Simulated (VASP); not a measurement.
Wanted: the native input for a VASP 6.6.1 run.

- Task: relaxation of the atoms
- Functional: r2SCAN
- Potentials or basis: VASP PAW PBE potentials, release 64 (In_d, P)
- Cutoff: 520 eV
- k mesh: 8 × 8 × 8
- Occupations: gaussian, width 0.05 eV
- Spin: no spin polarisation
- Further INCAR settings: ALGO = Normal; EDIFF = 1e-06; IBRION = 2; EDIFFG = -0.01; NSW = 40

The structure of InP lies in POSCAR:

```
InP
1.0
    0.0000000000      2.7688340000      2.7688340000
    2.7688340000      0.0000000000      2.7688340000
    2.7688340000      2.7688340000      0.0000000000
In P
1 1
Direct
    0.0164190000      0.0188430000     -0.0407800000
    0.5095260000      0.4635080000      0.4868360000
```

The cell comes from a database or a generator and needn't be the stable form of this composition.

The cell isn't the ideal one: atoms moved at random, drawn with an rms of 0.15 Å.

These files were run (other wordings do the same):

INCAR

```
SYSTEM = InP
PREC = Accurate
ENCUT = 520
EDIFF = 1E-6
ISMEAR = 0
SIGMA = 0.05
LREAL = .False.
LASPH = .True.
NELM = 60
ALGO = Normal
ISIF = 2
LWAVE = .False.
LCHARG = .False.
METAGGA = R2SCAN
LMIXTAU = .True.
IBRION = 2
NSW = 40
EDIFFG = -0.01
```

KPOINTS

```
Automatic mesh
0
Gamma
  8 8 8
  0 0 0
```

Potentials or basis: VASP PAW PBE potentials, release 64 (In_d, P).

The run is started by

```bash
$ cat potpaw_PBE.64/In_d/POTCAR potpaw_PBE.64/P/POTCAR > POTCAR
$ mpirun -np 1 vasp_std > vasp.out
```

It gave:

```yaml
Energy_gained_by_relaxing: 16.0 meV/atom
Ionic_steps: 9
Pressure_after_relaxing: -2.0 GPa
Largest_force_after_relaxing: 0.006 eV/Å
Band_gap_on_the_k_mesh: none (metal or under the smearing width)
```

Caveat: the PAW data sets were made with another functional, which shifts forces and pressure a little.

It took 51 min on 1 thread of Intel(R) Xeon(R) Platinum 8259CL CPU @ 2.50GHz (Skylake/Cascade Lake), with other jobs on the host, peak memory 0.3 GiB.
